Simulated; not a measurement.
## LaGe2Pt2: field gradients at two levels of theory

Cell: a computed structure from the Materials Project (it need not be an observed phase) whose atoms were relaxed with PBE, the cell held.

```cif
data_LaGe2Pt2
_symmetry_space_group_name_H-M 'P2_1/c'
_symmetry_Int_Tables_number 14
_cell_length_a 9.8500
_cell_length_b 4.4584
_cell_length_c 8.8856
_cell_angle_alpha 90.000
_cell_angle_beta 90.931
_cell_angle_gamma 90.000
loop_
_atom_site_label
_atom_site_type_symbol
_atom_site_symmetry_multiplicity
_atom_site_Wyckoff_symbol
_atom_site_fract_x
_atom_site_fract_y
_atom_site_fract_z
La La 4 e 0.7563 0.7448 0.8713
Ge5 Ge 4 e 0.0002 0.7578 0.1253
Ge6 Ge 4 e 0.6214 0.1943 0.6091
Pt13 Pt 4 e 0.4996 0.6817 0.6405
Pt14 Pt 4 e 0.8752 0.2564 0.1227
```

One atom of each set is listed.

First run. The numbers come from a DFT calculation (PBE, plane waves and PAW, scalar-relativistic, 420 eV cutoff, Γ-centred 4×8×4 k-points, Fermi–Dirac smearing 0.05 eV).

| site | V_zz (10²¹ V/m²) | η |
| --- | --- | --- |
| La | -3.27 | 0.73 |
| Ge5 | -7.33 | 0.18 |
| Ge6 | 3.07 | 0.80 |
| Pt13 | 9.50 | 0.19 |
| Pt14 | 2.06 | 0.57 |

Second run. The same atoms and settings, except that spin–orbit coupling is included (fully relativistic PAW files).

**Question.** Given the first result, estimate the second.

**Answer.** 

```json
{"site": "La", "V_zz": "-3.35", "η": "0.69", "change of V_zz": "-0.08"}
{"site": "Ge5", "V_zz": "-7.16", "η": "0.17", "change of V_zz": "+0.17"}
{"site": "Ge6", "V_zz": "3.15", "η": "0.77", "change of V_zz": "+0.08"}
{"site": "Pt13", "V_zz": "8.53", "η": "0.35", "change of V_zz": "-0.97"}
{"site": "Pt14", "V_zz": "1.92", "η": "0.73", "change of V_zz": "-0.14"}
```

The largest change of V_zz is on Pt13, from 9.50 to 8.53. In per cent, |V_zz| changes by +3 on La, -2 to +3 on Ge, -10 to -7 on Pt (all sites that start above 2). Where |V_zz| stays above 0.1, η moves most on Pt14, from 0.57 to 0.73.

The run finds no gap above 0.1 eV (a metal, or nearly one), so the gradients can move by 10 % or more with the k-mesh.

Timing: of two timed runs behind this (inputs of 20 atoms), the shorter took 93 s of wall time and the longer 14 min, on 4 threads of Intel Xeon 6975P-C (Granite Rapids). Launch command: `dft run input.yaml --threads 4 --pin off --max-ram 8192MiB --backend cpu --events-out ev --progress --plain --runs-dir out`. The hosts were shared, so the times are rough. The program was a development build.
